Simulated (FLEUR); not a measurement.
# MoRu (P-6m2) in FLEUR: a series of runs

The runs below take MoRu through band structure, equation of state, with r2SCAN.

Everything below comes from runs of FLEUR MaX-R8.1 (later development tree). Logs are shortened: lines on timing, memory, paths and dates and some standing lists are left out, and cuts for length are marked.

**1. The crystal as given**

The structure is hexagonal, space group P-6m2 (No. 187). Conventional cell: a = 2.777 Å, b = 2.777 Å, c = 4.464 Å, α = 90.00°, β = 90.00°, γ = 120.00°. Ru (site symmetry -6m2) has 6 Mo at 2.75 Å and 6 Ru at 2.78 Å as nearest neighbours. Around Mo (site symmetry -6m2) lie 6 Ru at 2.75 Å and 6 Mo at 2.78 Å.

The cell comes from a database or a generator and needn't be the stable form of this composition.

**2. Band structure, r2SCAN**

Input file inp.xml:

```xml
<?xml version="1.0" encoding="UTF-8" standalone="no"?>
<fleurInput fleurInputVersion="0.39">
   <comment>
      MoRu                                                                                                
   </comment>
   <calculationSetup>
      <cutoffs Kmax="4.1" Gmax="12.7" GmaxXC="12.7" numbands="0"/>
      <scfLoop itmax="80" minDistance="0.0001" maxIterBroyd="30" imix="Anderson" alpha="0.05" precondParam="0.0" spinf="2.0" sdNocoIR="T"/>
      <coreElectrons ctail="F" frcor="F" kcrel="0" coretail_lmax="0"/>
      <xcFunctional name="LibXC" relativisticCorrections="F">
         <LibXCName exchange="mgga_x_r2scan" correlation="mgga_c_r2scan"/>
         <AuxGGA exchange="117" correlation="130"/>
      </xcFunctional>
      <magnetism jspins="1"/>
      <soc l_soc="F" theta="0.0" phi="0.0" spav="F"/>
      <expertModes spex="0" secvar="F"/>
      <geometryOptimization l_f="F" forcealpha="1.0" forcemix="BFGS" epsdisp="0.00001" epsforce="0.00001"/>
      <ldaU l_linMix="F" mixParam="0.05" spinf="1.0"/>
   </calculationSetup>
   <cell>
      <bzIntegration valenceElectrons="30.0" mode="hist" fermiSmearingEnergy="0.00183747">
         <kPointListSelection listName="default-1"/>
         <!-- k-points included here -->
         <xi:include xmlns:xi="http://www.w3.org/2001/XInclude" href="kpts.xml"> </xi:include>
      </bzIntegration>
[... 37 lines left out ...]
         </electronConfig>
         <energyParameters s="5" p="5" d="4" f="4"/>
         <lo type="SCLO" l="0" n="4" eDeriv="0"/>
         <lo type="SCLO" l="1" n="4" eDeriv="0"/>
         <lo type="SCLO" l="1" n="4" eDeriv="1"/>
         <lo type="SCLO" l="2" n="4" eDeriv="2"/>
         <lo type="SCLO" l="3" n="4" eDeriv="2"/>
      </species>
   </atomSpecies>
   <atomGroups>
      <atomGroup species="Ruthenium (Ru)">
         <relPos label="                   1">1.000/3.000 -1.000/3.000 1.000/2.000</relPos>
         <force calculate="T" relaxXYZ="TTT"/>
      </atomGroup>
      <atomGroup species="Molybdenum (Mo)">
         <relPos label="                   2">-1.000/3.000 1.000/3.000 .0000000000</relPos>
         <force calculate="T" relaxXYZ="TTT"/>
      </atomGroup>
   </atomGroups>
   <output dos="F" band="F" slice="F">
      <checks vchk="F" cdinf="F"/>
      <bandDOS minEnergy="-.5*Htr" maxEnergy="0.5*Htr" sigma="0.015" storeEVData="T"/>
      <vacuumDOS vacdos="F" integ="F" star="F" nstars="0" locx1="0.0" locy1="0.0" locx2="0.0" locy2="0.0" nstm="0" tworkf="0.0"/>
      <unfoldingBand unfoldBand="F" supercellX="1" supercellY="1" supercellZ="1"/>
      <plotting iplot="0" polar="F">
         <plot TwoD="T" vec1="  1.0  0.0  0.0" vec2="  0.0  1.0  0.0" vec3="  0.0  0.0  1.0" zero="  0.0  0.0  0.0" file="plot"/>
      </plotting>
      <chargeDensitySlicing numkpt="0" minEigenval="0.0" maxEigenval="0.0" nnne="0" pallst="F"/>
      <specialOutput eonly="F"/>
      <moessbauerParams electricFieldGradient="T" isomerShift="T" coreHyperfine="T" valenceHyperfine="T"/>
      <magneticCircularDichroism mcd="F" energyLo="-10.0" energyUp="0.0"/>
   </output>
  <!-- We include the file relax.xml here to enable relaxations (see documentation) -->
  <xi:include xmlns:xi="http://www.w3.org/2001/XInclude" href="relax.xml"> <xi:fallback/> </xi:include>
</fleurInput>
```

Input file crystal.txt:

```
MoRu
&input cartesian=F /
2.7774147960  0.0000000000  0.0000000000
-1.3887073980  2.4053117702  0.0000000000
0.0000000000  0.0000000000  4.4637070000
1.8897261246
1.0 1.0 1.0

2
44 0.3333333333  0.6666666667  0.5000000000
42 0.6666666666  0.3333333334  0.0000000000

&kpt div1=11 div2=11 div3=6 gamma=T /
```

Input file inp.xml (bands):

```
<?xml version="1.0" encoding="UTF-8" standalone="no"?>
<fleurInput fleurInputVersion="0.39">
   <comment>
      MoRu                                                                                                
   </comment>
   <calculationSetup>
      <cutoffs Kmax="4.1" Gmax="12.7" GmaxXC="12.7" numbands="0"/>
      <scfLoop itmax="80" minDistance="0.0001" maxIterBroyd="30" imix="Anderson" alpha="0.05" precondParam="0.0" spinf="2.0" sdNocoIR="T"/>
      <coreElectrons ctail="F" frcor="F" kcrel="0" coretail_lmax="0"/>
      <xcFunctional name="LibXC" relativisticCorrections="F">
         <LibXCName exchange="mgga_x_r2scan" correlation="mgga_c_r2scan"/>
         <AuxGGA exchange="117" correlation="130"/>
      </xcFunctional>
      <magnetism jspins="1"/>
      <soc l_soc="F" theta="0.0" phi="0.0" spav="F"/>
      <expertModes spex="0" secvar="F"/>
      <geometryOptimization l_f="F" forcealpha="1.0" forcemix="BFGS" epsdisp="0.00001" epsforce="0.00001"/>
      <ldaU l_linMix="F" mixParam="0.05" spinf="1.0"/>
   </calculationSetup>
   <cell>
      <bzIntegration valenceElectrons="30.0" mode="hist" fermiSmearingEnergy="0.00183747">
         <kPointListSelection listName="path-1"/>
         <!-- k-points included here -->
         <xi:include xmlns:xi="http://www.w3.org/2001/XInclude" href="kpts.xml"> </xi:include>
      </bzIntegration>
      <!-- symmetry operations included here -->
[... 36 lines left out ...]
         </electronConfig>
         <energyParameters s="5" p="5" d="4" f="4"/>
         <lo type="SCLO" l="0" n="4" eDeriv="0"/>
         <lo type="SCLO" l="1" n="4" eDeriv="0"/>
         <lo type="SCLO" l="1" n="4" eDeriv="1"/>
         <lo type="SCLO" l="2" n="4" eDeriv="2"/>
         <lo type="SCLO" l="3" n="4" eDeriv="2"/>
      </species>
   </atomSpecies>
   <atomGroups>
      <atomGroup species="Ruthenium (Ru)">
         <relPos label="                   1">1.000/3.000 -1.000/3.000 1.000/2.000</relPos>
         <force calculate="T" relaxXYZ="TTT"/>
      </atomGroup>
      <atomGroup species="Molybdenum (Mo)">
         <relPos label="                   2">-1.000/3.000 1.000/3.000 .0000000000</relPos>
         <force calculate="T" relaxXYZ="TTT"/>
      </atomGroup>
   </atomGroups>
   <output dos="F" band="T" slice="F">
      <checks vchk="F" cdinf="F"/>
      <bandDOS minEnergy="-.5*Htr" maxEnergy="0.5*Htr" sigma="0.015" storeEVData="T"/>
      <vacuumDOS vacdos="F" integ="F" star="F" nstars="0" locx1="0.0" locy1="0.0" locx2="0.0" locy2="0.0" nstm="0" tworkf="0.0"/>
      <unfoldingBand unfoldBand="F" supercellX="1" supercellY="1" supercellZ="1"/>
      <plotting iplot="0" polar="F">
         <plot TwoD="T" vec1="  1.0  0.0  0.0" vec2="  0.0  1.0  0.0" vec3="  0.0  0.0  1.0" zero="  0.0  0.0  0.0" file="plot"/>
      </plotting>
      <chargeDensitySlicing numkpt="0" minEigenval="0.0" maxEigenval="0.0" nnne="0" pallst="F"/>
      <specialOutput eonly="F"/>
      <moessbauerParams electricFieldGradient="T" isomerShift="T" coreHyperfine="T" valenceHyperfine="T"/>
      <magneticCircularDichroism mcd="F" energyLo="-10.0" energyUp="0.0"/>
   </output>
  <!-- We include the file relax.xml here to enable relaxations (see documentation) -->
  <xi:include xmlns:xi="http://www.w3.org/2001/XInclude" href="relax.xml"> <xi:fallback/> </xi:include>
</fleurInput>
```

Potentials or basis: all-electron, FLAPW.

The run is started by

```sh
inpgen -f crystal.txt -profile fastHighL
# inp.xml edited to the form shown
fleur_MPI
fleur_MPI   # second run, on inp.xml (bands)
```

Standard output:

```text
Welcome to FLEUR        (www.flapw.de)
      MaX-Release 8.1          (www.max-centre.eu)
 func_ids         498         497         498         497
 MetaGGA potential functional detected - V_tau will be computed
 Auxiliary Potential for radial basis: exchange=         117  correlation=         130
The functional 'Re-regularized SCAN exchange by Furness et al' is an exchange functional, it belongs to the 'MGGA' family and is defined in the reference(s):
[1] J. W. Furness, A. D. Kaplan, J. Ning, J. P. Perdew, and J. Sun.,  J. Phys. Chem. Lett. 11, 8208-8215 (2020)
[2] J. W. Furness, A. D. Kaplan, J. Ning, J. P. Perdew, and J. Sun.,  J. Phys. Chem. Lett. 11, 9248-9248 (2020)
The functional 'Re-regularized SCAN correlation by Furness et al' is a correlation functional, it belongs to the 'MGGA' family and is defined in the reference(s):
[1] J. W. Furness, A. D. Kaplan, J. Ning, J. P. Perdew, and J. Sun.,  J. Phys. Chem. Lett. 11, 8208-8215 (2020)
[2] J. W. Furness, A. D. Kaplan, J. Ning, J. P. Perdew, and J. Sun.,  J. Phys. Chem. Lett. 11, 9248-9248 (2020)
 Using same functional for VXC and EXC

 ========== k-point set info ==========
 Selected k-point list: default-1
 k-point list type: mesh
 11 x 11 x 6
 Number of k points: 64

 ------------Calculation Setup---------------------------
 Number of MPI-tasks      :            1
 Number of PE/node        :            1
 Number of OMP-threads    :            1
 Most efficient MPI parallelization for:
           1           2           4           8          16          32          64
 Additional eigenvalue parallelization possible
 Number of basis functions:          318
 Approximate size of matrices (H+S) per k-point:         0.003 GB
 --------------------------------------------------------
The functional 'Hammer, Hansen, and Norskov' is an exchange functional, it belongs to the 'GGA' family and is defined in the reference(s):
[1] B. Hammer, L. B. Hansen, and J. K. Nørskov.,  Phys. Rev. B 59, 7413 (1999)
The functional 'Perdew, Burke & Ernzerhof' is a correlation functional, it belongs to the 'GGA' family and is defined in the reference(s):
[1] J. P. Perdew, K. Burke, and M. Ernzerhof.,  Phys. Rev. Lett. 77, 3865 (1996)
[2] J. P. Perdew, K. Burke, and M. Ernzerhof.,  Phys. Rev. Lett. 78, 1396 (1997)
 Using same functional for VXC and EXC
 Using auxiliary GGA potential for the first iteration of MetaGGA calculation.
 Reset of history
 Reset of history
 Iteration:     1   Distance:      34.91638105 me/bohr^3
The functional 'Hammer, Hansen, and Norskov' is an exchange functional, it belongs to the 'GGA' family and is defined in the reference(s):
[1] B. Hammer, L. B. Hansen, and J. K. Nørskov.,  Phys. Rev. B 59, 7413 (1999)
The functional 'Perdew, Burke & Ernzerhof' is a correlation functional, it belongs to the 'GGA' family and is defined in the reference(s):
[1] J. P. Perdew, K. Burke, and M. Ernzerhof.,  Phys. Rev. Lett. 77, 3865 (1996)
[2] J. P. Perdew, K. Burke, and M. Ernzerhof.,  Phys. Rev. Lett. 78, 1396 (1997)
 Using same functional for VXC and EXC
 Iteration:     2   Distance:      32.38545762 me/bohr^3
The functional 'Hammer, Hansen, and Norskov' is an exchange functional, it belongs to the 'GGA' family and is defined in the reference(s):
[1] B. Hammer, L. B. Hansen, and J. K. Nørskov.,  Phys. Rev. B 59, 7413 (1999)
The functional 'Perdew, Burke & Ernzerhof' is a correlation functional, it belongs to the 'GGA' family and is defined in the reference(s):
[1] J. P. Perdew, K. Burke, and M. Ernzerhof.,  Phys. Rev. Lett. 77, 3865 (1996)
[2] J. P. Perdew, K. Burke, and M. Ernzerhof.,  Phys. Rev. Lett. 78, 1396 (1997)
 Using same functional for VXC and EXC
 Iteration:     3   Distance:      30.59093761 me/bohr^3
The functional 'Hammer, Hansen, and Norskov' is an exchange functional, it belongs to the 'GGA' family and is defined in the reference(s):
[1] B. Hammer, L. B. Hansen, and J. K. Nørskov.,  Phys. Rev. B 59, 7413 (1999)
The functional 'Perdew, Burke & Ernzerhof' is a correlation functional, it belongs to the 'GGA' family and is defined in the reference(s):
[1] J. P. Perdew, K. Burke, and M. Ernzerhof.,  Phys. Rev. Lett. 77, 3865 (1996)
[2] J. P. Perdew, K. Burke, and M. Ernzerhof.,  Phys. Rev. Lett. 78, 1396 (1997)
 Using same functional for VXC and EXC
 Iteration:     4   Distance:      11.39154738 me/bohr^3
The functional 'Hammer, Hansen, and Norskov' is an exchange functional, it belongs to the 'GGA' family and is defined in the reference(s):
[1] B. Hammer, L. B. Hansen, and J. K. Nørskov.,  Phys. Rev. B 59, 7413 (1999)
The functional 'Perdew, Burke & Ernzerhof' is a correlation functional, it belongs to the 'GGA' family and is defined in the reference(s):
[1] J. P. Perdew, K. Burke, and M. Ernzerhof.,  Phys. Rev. Lett. 77, 3865 (1996)
[2] J. P. Perdew, K. Burke, and M. Ernzerhof.,  Phys. Rev. Lett. 78, 1396 (1997)
 Using same functional for VXC and EXC
 Iteration:     5   Distance:       9.40694417 me/bohr^3
The functional 'Hammer, Hansen, and Norskov' is an exchange functional, it belongs to the 'GGA' family and is defined in the reference(s):
[1] B. Hammer, L. B. Hansen, and J. K. Nørskov.,  Phys. Rev. B 59, 7413 (1999)
The functional 'Perdew, Burke & Ernzerhof' is a correlation functional, it belongs to the 'GGA' family and is defined in the reference(s):
[1] J. P. Perdew, K. Burke, and M. Ernzerhof.,  Phys. Rev. Lett. 77, 3865 (1996)
[2] J. P. Perdew, K. Burke, and M. Ernzerhof.,  Phys. Rev. Lett. 78, 1396 (1997)
 Using same functional for VXC and EXC
 Iteration:     6   Distance:       7.67149135 me/bohr^3
The functional 'Hammer, Hansen, and Norskov' is an exchange functional, it belongs to the 'GGA' family and is defined in the reference(s):
[1] B. Hammer, L. B. Hansen, and J. K. Nørskov.,  Phys. Rev. B 59, 7413 (1999)
The functional 'Perdew, Burke & Ernzerhof' is a correlation functional, it belongs to the 'GGA' family and is defined in the reference(s):
[1] J. P. Perdew, K. Burke, and M. Ernzerhof.,  Phys. Rev. Lett. 77, 3865 (1996)
[2] J. P. Perdew, K. Burke, and M. Ernzerhof.,  Phys. Rev. Lett. 78, 1396 (1997)
 Using same functional for VXC and EXC
[... 47 lines left out ...]
[2] J. P. Perdew, K. Burke, and M. Ernzerhof.,  Phys. Rev. Lett. 78, 1396 (1997)
 Using same functional for VXC and EXC
 Iteration:    14   Distance:       0.00250881 me/bohr^3
The functional 'Hammer, Hansen, and Norskov' is an exchange functional, it belongs to the 'GGA' family and is defined in the reference(s):
[1] B. Hammer, L. B. Hansen, and J. K. Nørskov.,  Phys. Rev. B 59, 7413 (1999)
The functional 'Perdew, Burke & Ernzerhof' is a correlation functional, it belongs to the 'GGA' family and is defined in the reference(s):
[1] J. P. Perdew, K. Burke, and M. Ernzerhof.,  Phys. Rev. Lett. 77, 3865 (1996)
[2] J. P. Perdew, K. Burke, and M. Ernzerhof.,  Phys. Rev. Lett. 78, 1396 (1997)
 Using same functional for VXC and EXC
 Iteration:    15   Distance:       0.00113136 me/bohr^3
The functional 'Hammer, Hansen, and Norskov' is an exchange functional, it belongs to the 'GGA' family and is defined in the reference(s):
[1] B. Hammer, L. B. Hansen, and J. K. Nørskov.,  Phys. Rev. B 59, 7413 (1999)
The functional 'Perdew, Burke & Ernzerhof' is a correlation functional, it belongs to the 'GGA' family and is defined in the reference(s):
[1] J. P. Perdew, K. Burke, and M. Ernzerhof.,  Phys. Rev. Lett. 77, 3865 (1996)
[2] J. P. Perdew, K. Burke, and M. Ernzerhof.,  Phys. Rev. Lett. 78, 1396 (1997)
 Using same functional for VXC and EXC
 Iteration:    16   Distance:       0.00025355 me/bohr^3
The functional 'Hammer, Hansen, and Norskov' is an exchange functional, it belongs to the 'GGA' family and is defined in the reference(s):
[1] B. Hammer, L. B. Hansen, and J. K. Nørskov.,  Phys. Rev. B 59, 7413 (1999)
The functional 'Perdew, Burke & Ernzerhof' is a correlation functional, it belongs to the 'GGA' family and is defined in the reference(s):
[1] J. P. Perdew, K. Burke, and M. Ernzerhof.,  Phys. Rev. Lett. 77, 3865 (1996)
[2] J. P. Perdew, K. Burke, and M. Ernzerhof.,  Phys. Rev. Lett. 78, 1396 (1997)
 Using same functional for VXC and EXC
 Iteration:    17   Distance:       0.00020953 me/bohr^3
The functional 'Hammer, Hansen, and Norskov' is an exchange functional, it belongs to the 'GGA' family and is defined in the reference(s):
[1] B. Hammer, L. B. Hansen, and J. K. Nørskov.,  Phys. Rev. B 59, 7413 (1999)
The functional 'Perdew, Burke & Ernzerhof' is a correlation functional, it belongs to the 'GGA' family and is defined in the reference(s):
[1] J. P. Perdew, K. Burke, and M. Ernzerhof.,  Phys. Rev. Lett. 77, 3865 (1996)
[2] J. P. Perdew, K. Burke, and M. Ernzerhof.,  Phys. Rev. Lett. 78, 1396 (1997)
 Using same functional for VXC and EXC
 Iteration:    18   Distance:       0.00004149 me/bohr^3

 ********************************************************************
 Run finished successfully
 Stop message:
   all done
 ********************************************************************
```

It took 73 s on 1 thread of Arm Neoverse V2, shared host; peak memory 0.1 GiB.

What came out:

```yaml
Free_energy: -233521.7502 eV
Band_gap_along_the_path: none (metal or under the smearing width)
Valence_electrons_inside_the_program's_atomic_spheres: Ru 14.44; Mo 11.99 (radii Ru 2.41, Mo 2.41 bohr)
```

Levels at the corners of the path, in eV from the Fermi level:
| point | band 11 | band 12 | band 13 | band 14 | band 15 | band 16 | band 17 | band 18 | band 19 | band 20 |
| --- | --- | --- | --- | --- | --- | --- | --- | --- | --- | --- |
| Γ | -1.82 | -1.82 | -1.40 | -0.36 | -0.36 | -0.29 | -0.29 | 1.65 | 3.09 | 3.09 |
| M | -4.55 | -1.89 | -1.06 | -1.02 | -0.36 | 1.86 | 3.58 | 4.66 | 5.13 | 7.49 |
| K | -3.26 | -2.92 | -2.25 | -1.35 | 0.11 | 2.12 | 2.65 | 2.78 | 7.93 | 8.12 |
| Γ | -1.82 | -1.82 | -1.40 | -0.36 | -0.36 | -0.29 | -0.29 | 1.65 | 3.09 | 3.09 |
| A | -2.24 | -2.01 | -2.01 | -1.42 | -1.30 | -1.30 | 1.34 | 1.34 | 2.91 | 2.91 |
| L | -3.77 | -3.44 | -0.61 | 0.95 | 1.11 | 2.00 | 2.01 | 4.00 | 4.67 | 4.82 |
| H | -3.26 | -3.26 | -2.24 | -1.21 | -0.02 | 0.15 | 2.26 | 3.22 | 8.62 | 10.25 |
| A | -2.24 | -2.01 | -2.01 | -1.42 | -1.30 | -1.30 | 1.34 | 1.34 | 2.91 | 2.91 |
| L | -3.77 | -3.44 | -0.61 | 0.95 | 1.11 | 2.00 | 2.01 | 4.00 | 4.67 | 4.82 |
| M | -4.55 | -1.89 | -1.06 | -1.02 | -0.36 | 1.86 | 3.58 | 4.66 | 5.13 | 7.49 |
| K | -3.26 | -2.92 | -2.25 | -1.35 | 0.11 | 2.12 | 2.65 | 2.78 | 7.93 | 8.12 |
| H | -3.26 | -3.26 | -2.24 | -1.21 | -0.02 | 0.15 | 2.26 | 3.22 | 8.62 | 10.25 |

Core levels (eV from the Fermi level):
```
atom                                                                                                                             levels
1 Ru  1s1/2 -21923.9, 2s1/2 -3148.5, 2p1/2 -2908.5, 2p3/2 -2777.6, 3s1/2 -551.5, 3p1/2 -458.4, 3p3/2 -436.2, 3d3/2 -271.7, 3d5/2 -267.4
2 Mo  1s1/2 -19811.1, 2s1/2 -2794.7, 2p1/2 -2570.3, 2p3/2 -2463.7, 3s1/2 -473.0, 3p1/2 -387.7, 3p3/2 -370.1, 3d3/2 -219.4, 3d5/2 -216.1
```

Caveat: the meta-GGA is that of a development version, with a GGA for the radial functions and cores and without core tails.

**3. Equation of state, r2SCAN, 14.02 Å³/atom (volume scaled by 0.94)**

Changes to inp.xml since step 2:

```diff
@@ -6,3 +6,3 @@
    <calculationSetup>
-      <cutoffs Kmax="4.1" Gmax="12.7" GmaxXC="12.7" numbands="0"/>
+      <cutoffs Kmax="4.21" Gmax="13.0" GmaxXC="13.0" numbands="0"/>
       <scfLoop itmax="80" minDistance="0.0001" maxIterBroyd="30" imix="Anderson" alpha="0.05" precondParam="0.0" spinf="2.0" sdNocoIR="T"/>
@@ -27,3 +27,3 @@
       <xi:include xmlns:xi="http://www.w3.org/2001/XInclude" href="sym.xml"> </xi:include>
-      <bulkLattice scale="1.0">
+      <bulkLattice scale="0.9795861087">
          <bravaisMatrix>
@@ -37,3 +37,3 @@
       <species name="Ruthenium (Ru)" element="Ru" atomicNumber="44">
-         <mtSphere radius="2.41" gridPoints="797" logIncrement="0.016"/>
+         <mtSphere radius="2.33" gridPoints="797" logIncrement="0.016"/>
          <atomicCutoffs lmax="10" lnonsphr="10"/>
@@ -54,3 +54,3 @@
       <species name="Molybdenum (Mo)" element="Mo" atomicNumber="42">
-         <mtSphere radius="2.41" gridPoints="797" logIncrement="0.016"/>
+         <mtSphere radius="2.33" gridPoints="797" logIncrement="0.016"/>
          <atomicCutoffs lmax="10" lnonsphr="10"/>
```

Potentials or basis: all-electron, FLAPW.

The run is started by

```sh
inpgen -f crystal.txt -profile fastHighL
# inp.xml edited to the form shown
fleur_MPI
```

It took 66 s on 1 thread of Arm Neoverse V2, shared host; peak memory 0.1 GiB.

Results (log left out):

```yaml
Free_energy: -233521.7287 eV
Band_gap_on_the_k_mesh: none (metal or under the smearing width)
Valence_electrons_inside_the_program's_atomic_spheres: Ru 14.26; Mo 11.82 (radii Ru 2.33, Mo 2.33 bohr)
```

Caveat: the meta-GGA is that of a development version, with a GGA for the radial functions and cores and without core tails.

**4. Equation of state, r2SCAN, 14.31 Å³/atom (volume scaled by 0.96)**

Changes to inp.xml since step 3:

```diff
@@ -27,3 +27,3 @@
       <xi:include xmlns:xi="http://www.w3.org/2001/XInclude" href="sym.xml"> </xi:include>
-      <bulkLattice scale="0.9795861087">
+      <bulkLattice scale="0.9864848297">
          <bravaisMatrix>
```

The run is started by

```sh
inpgen -f crystal.txt -profile fastHighL
# inp.xml edited to the form shown
fleur_MPI
```

It took 72 s on 1 thread of Arm Neoverse V2, shared host; peak memory 0.1 GiB.

It converged, with:

```
Free energy                                           : -233521.7594 eV
Band gap on the k mesh                                : none (metal or under the smearing width)
Valence electrons inside the program's atomic spheres : Ru 14.22; Mo 11.78 (radii Ru 2.33, Mo 2.33 bohr)
```

Caveat: the meta-GGA is that of a development version, with a GGA for the radial functions and cores and without core tails.

(Part 1 of 2 ends here.)
